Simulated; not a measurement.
**Several inputs for Ba₆Lu₂W₃O₁₈**

Cell: a COD entry whose atoms were relaxed with PBE, the cell held.

Space group R-3m:H (No. 166); a = 5.8490, c = 42.5650 Å, γ = 120.00°.

```
site  Wyckoff  site symmetry       x       y       z
 Ba1       6c             3m  0.0000  0.0000  0.1876
 Ba3       6c             3m  0.0000  0.0000  0.3638
 Ba5       6c             3m  0.0000  0.0000  0.0880
  Lu       6c             3m  0.0000  0.0000  0.2752
  W9       3a            -3m  0.0000  0.0000  0.0000
 W10       6c             3m  0.0000  0.0000  0.4490
 O12      18h             .m  0.8405  0.1595  0.4701
 O18      18h             .m  0.1767  0.8233  0.6926
 O24      18h             .m  0.8450  0.1550  0.5818
```

One atom of each set is listed; the run and its k-mesh use a cell of 29 atoms with edges of 14.58, 14.58, 14.58 Å.

Reference run. Level of theory: DFT, PBE, plane waves and PAW, scalar-relativistic, 420 eV cutoff, Γ-centred 4×4×4 k-points, Fermi–Dirac smearing 0.02 eV.

It gives V_zz (10²¹ V/m²) W10 10.83 (η 0.00), Ba3 -3.77 (η 0.00), Lu 2.68 (η 0.00), among others. Each of these runs changes the input as listed (caps on SCF iterations aside):

A. scf.occupations.method: fermi_dirac → cold; scf.occupations.width: 0.02 → 0.025; hamiltonian.hubbard: not typed → {sites: [{species: W, l: d, u_eff: 8.0}], double_counting: amf}
B. accuracy: not typed → medium; kpoints.mp_grid.grid: [4, 4, 4] → [5, 5, 5]

Question: Which of these changes matter for the gradients?

Answer: 

```json
{"run": "A", "W10 V_zz (η)": "11.86 (0.00)", "Ba3 V_zz (η)": "-3.80 (0.00)", "Lu V_zz (η)": "2.62 (0.00)", "largest change of a gradient tensor, all atoms": "1.03", "note": "converged"}
{"run": "B", "W10 V_zz (η)": "10.83 (0.00)", "Ba3 V_zz (η)": "-3.78 (0.00)", "Lu V_zz (η)": "2.67 (0.00)", "largest change of a gradient tensor, all atoms": "0.01", "note": "converged"}
```

Run A moves them most, on W10 (V_zz from 10.83 to 11.86); against its own size the tensor moves most on O18 among sites above 0.3 (by 0.29, V_zz from 0.78 to 1.07).

In run A the shift comes from hamiltonian.hubbard: the other keys steer the path to self-consistency or leave the density as it is (the gap is far wider than the smearing).

On the reference run: Without spin–orbit coupling the gradients at and beside Lu and W can be off by some per cent, at some sites by more. The database positions were far from equilibrium, so the relaxed structure may not be the compound's real one.

Time and hardware: 3 timed runs behind this (inputs of 29 atoms) needed 2.4 to 13 min of wall time each, on one thread of Arm Neoverse V2. Launch command: `dft run input.yaml --threads 1 --pin off --max-ram 3072MiB --backend cpu --events-out ev --progress --plain --runs-dir out`. The hosts were shared, and the program was a development build.
